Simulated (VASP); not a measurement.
# SiS2 in VASP: single point with PBE+D3(BJ)

Aim: the single point of SiS2 with PBE+D3(BJ).

Everything below comes from runs of VASP 6.6.1. Logs are shortened: lines on timing, memory, paths and dates and some standing lists are left out, and cuts for length are marked.

### Step 1. The cell of the first run

The cell holds a slab with vacuum, 12 atoms: a = 5.873 Å, b = 7.465 Å, c = 32.145 Å, α = 90.00°, β = 90.00°, γ = 90.00°.

### Step 2. Single point, PBE+D3(BJ) (strain along y -0.020, atoms relaxed)

Input file INCAR:

```
PREC     = Accurate       # precision mode
ENCUT    = 520            # plane-wave cutoff, eV
EDIFF    = 1E-6           # SCF threshold, eV
ISMEAR   = 0              # smearing method
SIGMA    = 0.02           # smearing width, eV
LREAL    = False          # projectors in reciprocal space
LASPH    = True           # aspherical terms in the spheres
NELM     = 100            # most SCF steps
ALGO     = Fast           # electronic algorithm
ISIF     = 2              # what is computed and relaxed
LWAVE    = False          # write WAVECAR
LCHARG   = False          # write CHGCAR
LDIPOL   = True         
IDIPOL   = 3            
DIPOL    = 0.5 0.5 0.500
GGA      = PE             # functional
IVDW     = 12             # dispersion correction
NBANDS   = 44             # bands
```

Input file KPOINTS:

```
regular mesh
0
Gamma
  4 4 1
```

Input file POSCAR:

```
SiS2
1.0
    5.8730392215      0.0000000000      0.0000000000
    0.0000000000      7.4645454229      0.0000000000
    0.0000000000      0.0000000000     32.1450064734
S Si
8 4
Direct
    0.1800306818      0.6337531957      0.4493530563
    0.6800306818      0.8662468043      0.4493530563
    0.1997003751      0.1175790229      0.4582814302
    0.6997003751      0.3824209771      0.4582814302
    0.8169502818      0.6175790229      0.5417185698
    0.3169502818      0.8824209771      0.5417185698
    0.8366199751      0.1337531957      0.5506469437
    0.3366199751      0.3662468043      0.5506469437
    0.3435321234      0.8638501465      0.4753549545
    0.8435321234      0.6361498535      0.4753549545
    0.6731185335      0.3638501465      0.5246450455
    0.1731185335      0.1361498535      0.5246450455
```

Potentials or basis: VASP PAW PBE potentials, release 64 (S, Si).

Launch:

```console
$ cat potpaw_PBE.64/S/POTCAR potpaw_PBE.64/Si/POTCAR > POTCAR
$ mpirun -np 1 vasp_std > vasp.out
```

OUTCAR:

```text
PREC = Accurate
   ENCUT = 520
   EDIFF = 1E-6
   ISMEAR = 0
   LREAL = False
   LASPH = True
   NELM = 100
   ISIF = 2
   GGA = PE
   IVDW = 12
 IVDW          = 12

 ion  position               nearest neighbor table
   1  0.180  0.634  0.449-   9 2.14  10 2.15
   2  0.680  0.866  0.449-  10 2.14   9 2.15
   3  0.200  0.118  0.458-  12 2.14   9 2.15
   4  0.700  0.382  0.458-  11 2.14  10 2.15
   5  0.817  0.618  0.542-  10 2.14  11 2.15
   6  0.317  0.882  0.542-   9 2.14  12 2.15
   7  0.837  0.134  0.551-  11 2.14  12 2.15
   8  0.337  0.366  0.551-  12 2.14  11 2.15
   9  0.344  0.864  0.475-   1 2.14   6 2.14   3 2.15   2 2.15  12 2.76
  10  0.844  0.636  0.475-   2 2.14   5 2.14   4 2.15   1 2.15  11 2.76
  11  0.673  0.364  0.525-   7 2.14   4 2.14   5 2.15   8 2.15  10 2.76
  12  0.173  0.136  0.525-   8 2.14   3 2.14   6 2.15   7 2.15   9 2.76

  LATTYP: Found a simple orthorhombic cell.
 ALAT       =     5.8730392215
 B/A-ratio  =     1.2709851137
 C/A-ratio  =     5.4733171806

  Lattice vectors:

 A1 = (   5.8730392215,   0.0000000000,   0.0000000000)
 A2 = (   0.0000000000,   7.4645454229,   0.0000000000)
 A3 = (   0.0000000000,   0.0000000000,  32.1450064734)

Analysis of symmetry for initial positions (statically):
=====================================================================
 Subroutine PRICEL returns:
 Original cell was already a primitive cell.

 Routine SETGRP: Setting up the symmetry group for a
 simple orthorhombic supercell.

 Subroutine GETGRP returns: Found  4 space group operations
 (whereof  1 operations were pure point group operations)
 out of a pool of  8 trial point group operations.

The static configuration has the point symmetry C_1 .
 The point group associated with its full space group is C_2h.

Analysis of symmetry for dynamics (positions and initial velocities):
=====================================================================
 Subroutine PRICEL returns:
 Original cell was already a primitive cell.

 Routine SETGRP: Setting up the symmetry group for a
 simple orthorhombic supercell.

 Subroutine GETGRP returns: Found  4 space group operations
 (whereof  1 operations were pure point group operations)
 out of a pool of  8 trial point group operations.

The dynamic configuration has the point symmetry C_1 .
 The point group associated with its full space group is C_2h.

 Subroutine INISYM returns: Found  4 space group operations
 (whereof  1 operations are pure point group operations),
 and found     1 'primitive' translations

----------------------------------------------------------------------------------------

                                     Primitive cell

  volume of cell :    1409.2232

  direct lattice vectors                    reciprocal lattice vectors
     5.873039222  0.000000000  0.000000000     0.170269593  0.000000000  0.000000000
     0.000000000  7.464545423  0.000000000     0.000000000  0.133966631  0.000000000
     0.000000000  0.000000000 32.145006473     0.000000000  0.000000000  0.031109031

  length of vectors
     5.873039222  7.464545423 32.145006473     0.170269593  0.133966631  0.031109031

  position of ions in fractional coordinates (direct lattice)
     0.180030682  0.633753196  0.449353056
     0.680030682  0.866246804  0.449353056
     0.199700375  0.117579023  0.458281430
     0.699700375  0.382420977  0.458281430
     0.816950282  0.617579023  0.541718570
     0.316950282  0.882420977  0.541718570
     0.836619975  0.133753196  0.550646944
     0.336619975  0.366246804  0.550646944
     0.343532123  0.863850146  0.475354954
     0.843532123  0.636149854  0.475354954
     0.673118534  0.363850146  0.524645046
     0.173118534  0.136149854  0.524645046

  ion indices of the primitive-cell ions
   primitive index   ion index
                 1           1
                 2           2
                 3           3
                 4           4
                 5           5
                 6           6
                 7           7
                 8           8
                 9           9
                10          10
                11          11
                12          12

----------------------------------------------------------------------------------------

 KPOINTS: regular mesh

Automatic generation of k-mesh.
 Grid dimensions read from file:
 generate k-points for:    4    4    1

 Generating k-lattice:

  Cartesian coordinates                     Fractional coordinates (reciprocal lattice)
     0.042567398  0.000000000  0.000000000     0.250000000  0.000000000  0.000000000
     0.000000000  0.033491658  0.000000000     0.000000000  0.250000000  0.000000000
     0.000000000  0.000000000  0.031109031     0.000000000  0.000000000  1.000000000

  Length of vectors
     0.042567398  0.033491658  0.031109031

  Shift w.r.t. Gamma in fractional coordinates (k-lattice)
     0.000000000  0.000000000  0.000000000

 Subroutine IBZKPT returns following result:
 ===========================================

 Found      9 irreducible k-points:

 Following reciprocal coordinates:
            Coordinates               Weight
  0.000000  0.000000  0.000000      1.000000
  0.250000  0.000000  0.000000      2.000000
  0.500000  0.000000  0.000000      1.000000
  0.000000  0.250000  0.000000      2.000000
  0.250000  0.250000  0.000000      4.000000
  0.500000  0.250000  0.000000      2.000000
  0.000000  0.500000  0.000000      1.000000
  0.250000  0.500000  0.000000      2.000000
  0.500000  0.500000  0.000000      1.000000
   k-points           NKPTS =      9   k-points in BZ     NKDIM =      9   number of bands    NBANDS=     44
   number of dos      NEDOS =    301   number of ions     NIONS =     12
   total plane-waves  NPLWV = 645120
   dimension x,y,z NGX =    48 NGY =   56 NGZ =  240
   dimension x,y,z NGXF=    96 NGYF=  112 NGZF=  480
   ions per type =               8   4
   NGX,Y,Z   is equivalent  to a cutoff of  13.59, 12.47, 12.41 a.u.
   NGXF,Y,Z  is equivalent  to a cutoff of  27.17, 24.94, 24.82 a.u.
 SYSTEM =  unknown system
   PREC   = accura    normal or accurate (medium, high low for compatibility)
   ISTART =      0    job   : 0-new  1-cont  2-samecut
   ICHARG =      2    charge: 1-file 2-atom 10-const
   ISPIN  =      1    spin polarized calculation?
   LNONCOLLINEAR =      F non collinear calculations
   LSORBIT =      F    spin-orbit coupling
   LASPH  =      T    aspherical Exc in radial PAW
   ENCUT  =  520.0 eV  38.22 Ry    6.18 a.u.  10.92 13.88 59.77*2*pi/ulx,y,z
   NELM   =    100;   NELMIN=  2; NELMDL= -5     # of ELM steps
   EDIFF  = 0.1E-05   stopping-criterion for ELM
   LREAL  =      F    real-space projection
   EDIFFG = 0.1E-04   stopping-criterion for IOM
   NSW    =      0    number of steps for IOM
   IBRION =     -1    ionic relax: 0-MD 1-quasi-New 2-CG
   NFREE  =      0    steps in history (QN), initial steepest desc. (CG)
   ISIF   =      2    stress and relaxation
   ISYM   =      2    0-nonsym 1-usesym 2-fastsym
   POTIM  = 0.5000    time-step for ionic-motion
   TEBEG  =    0.0;   TEEND  =   0.0 temperature during run
   PSTRESS=    0.0 pullay stress
   NELECT =      64.0000    total number of electrons
   NUPDOWN=      -1.0000    fix difference up-down
   EMIN   =  10.00;   EMAX   =-10.00  energy-range for DOS
   EFERMI =   0.00;   METHOD = LEGACY
   ISMEAR =     0;   SIGMA  =   0.02  broadening in eV -4-tet -1-fermi 0-gaus
   EFERMI_NEDOS =   21; number of points for ismear=-14 and -15
   IALGO  =     68    algorithm
   IMIX   =      4    mixing-type and parameters
     AMIX     =   0.40;   BMIX     =  1.00
     AMIX_MAG =   1.60;   BMIX_MAG =  1.00
  volume/ion in A,a.u.               =     117.44       792.49
  Fermi-wavevector in a.u.,A,eV,Ry     =   0.584083  1.103758  4.641675  0.341153
  Thomas-Fermi vector in A             =   1.629639
   LORBIT       =      0    0 simple, 1 ext, 2 COOP (PROOUT), +10 PAW based schemes
   GGA     = PE    functional components
   LHFCALC =     F    Hartree Fock is set to
   AEXX    =    0.0000 exact exchange contribution
   IVDW    =    12    specifies the selected vdW correction
   LEPSILON=     F    determine dielectric tensor
   LRPA    =     F    only Hartree local field effects (RPA)
 non-spin polarized calculation
 RMM-DIIS sequential band-by-band and
 Gauss-broadening in eV      SIGMA  =   0.02
  energy-cutoff  :      520.00
  volume of cell :     1409.22
 maximum number of plane-waves:     38092
 NGX is ok and might be reduce to    48
   NGX = 21   NGY = 27   NGZ =119

 number of electron      64.0000002 magnetization

 dipolmoment           0.000000      0.000000     -0.000000 electrons x Angstroem

 Free energy of the ion-electron system (eV)
  ---------------------------------------------------
  ext. energy  EPLUGINS =         0.00000000
  ---------------------------------------------------
  free energy    TOTEN  =       -62.49113345 eV

  energy without entropy =      -62.49113345  energy(sigma->0) =      -62.49113345

 E-fermi :  -4.6388     XC(G=0):  -1.9725

 val. band max:       -4.7395301803   @ k =   0.2500   0.5000   0.0000
 cond. band min:      -1.4565041412   @ k =   0.5000   0.0000   0.0000
 fundamental gap:      3.2830260391
 Fermi energy:        -4.6387526075

 k-point     1 :       0.0000    0.0000    0.0000
  band No.  band energies     occupation
      1     -18.9229      2.00000
      2     -17.9710      2.00000
      3     -17.7799      2.00000
      4     -16.6650      2.00000
      5     -16.5641      2.00000
      6     -16.4292      2.00000
[... 36 lines left out ...]
     43       1.3056      0.00000
     44       1.3931      0.00000
[... 335 lines left out ...]
      4     -17.2764      2.00000
      5     -16.6242      2.00000
      6     -16.6242      2.00000
[... 36 lines left out ...]
     43       1.2668      0.00000
     44       1.3430      0.00000

------------------------ aborting loop because EDIFF is reached ----------------------------------------

 vacuum level on the upper side and lower side of the slab       (xc-potential included)        -0.005        -0.005

 Edisp (eV)   -2.38400

 E8    (eV) :    -0.9602

  FORCE on cell =-STRESS in cart. coord.  units (eV):
  Direction    XX          YY          ZZ          XY          YZ          ZX
  --------------------------------------------------------------------------------------
  -------------------------------------------------------------------------------------
  Total       0.25424     0.20626    -0.47087     0.00000     0.00000     0.04100
  in kB       0.28905     0.23450    -0.53534     0.00000     0.00000     0.04661
  external pressure =       -0.00 kB  Pullay stress =        0.00 kB

 VOLUME and BASIS-vectors are now :
 -----------------------------------------------------------------------------
  energy-cutoff  :      520.00
  volume of cell :     1409.22
      direct lattice vectors                 reciprocal lattice vectors
     5.873039222  0.000000000  0.000000000     0.170269593  0.000000000  0.000000000
     0.000000000  7.464545423  0.000000000     0.000000000  0.133966631  0.000000000
     0.000000000  0.000000000 32.145006473     0.000000000  0.000000000  0.031109031

 POSITION                                       TOTAL-FORCE (eV/Angst)
 -----------------------------------------------------------------------------------
      1.05733      4.73068     14.44446        -0.017453      0.027778      0.025732
      3.99385      6.46614     14.44446        -0.017453     -0.027778      0.025732
      1.17285      0.87767     14.73146         0.012738     -0.024983      0.046003
      4.10937      2.85460     14.73146         0.012738      0.024983      0.046003
      4.79798      4.60995     17.41355        -0.012738     -0.024983     -0.046003
      1.86146      6.58687     17.41355        -0.012738      0.024983     -0.046003
      4.91350      0.99841     17.70055         0.017453      0.027778     -0.025732
      1.97698      2.73387     17.70055         0.017453     -0.027778     -0.025732
      2.01758      6.44825     15.28029         0.001066      0.003303     -0.005906
      4.95410      4.74857     15.28029         0.001066     -0.003303     -0.005906
      3.95325      2.71598     16.86472        -0.001066      0.003303      0.005906
      1.01673      1.01630     16.86472        -0.001066     -0.003303      0.005906
 -----------------------------------------------------------------------------------
    total drift:                                0.000016     -0.000000     -0.000014

  FREE ENERGIE OF THE ION-ELECTRON SYSTEM (eV)
  ---------------------------------------------------
  free  energy   TOTEN  =       -64.8751364107 eV

  energy  without entropy=      -64.8751364107  energy(sigma->0) =      -64.87513641

 vacuum level on the upper side and lower side of the slab         1.732         1.732
```

It took 14 min on 1 thread of Intel Xeon 6975P-C (Granite Rapids), shared host; peak memory 1.4 GiB.

Results:

| Quantity | Value |
| --- | --- |
| Free energy | -64.8751 eV |
| Largest force | 0.054 eV/Å |
| Band gap on the k mesh | 3.28 eV, indirect (least direct gap 3.42 eV) |
| Dispersion energy per atom | -0.199 eV |

Forces on the atoms (eV/Å):
```
S   -0.017  0.028  0.026
S   -0.017 -0.028  0.026
S    0.013 -0.025  0.046
S    0.013  0.025  0.046
S   -0.013 -0.025 -0.046
S   -0.013  0.025 -0.046
S    0.017  0.028 -0.026
S    0.017 -0.028 -0.026
Si   0.001  0.003 -0.006
Si   0.001 -0.003 -0.006
Si  -0.001  0.003  0.006
Si  -0.001 -0.003  0.006
```
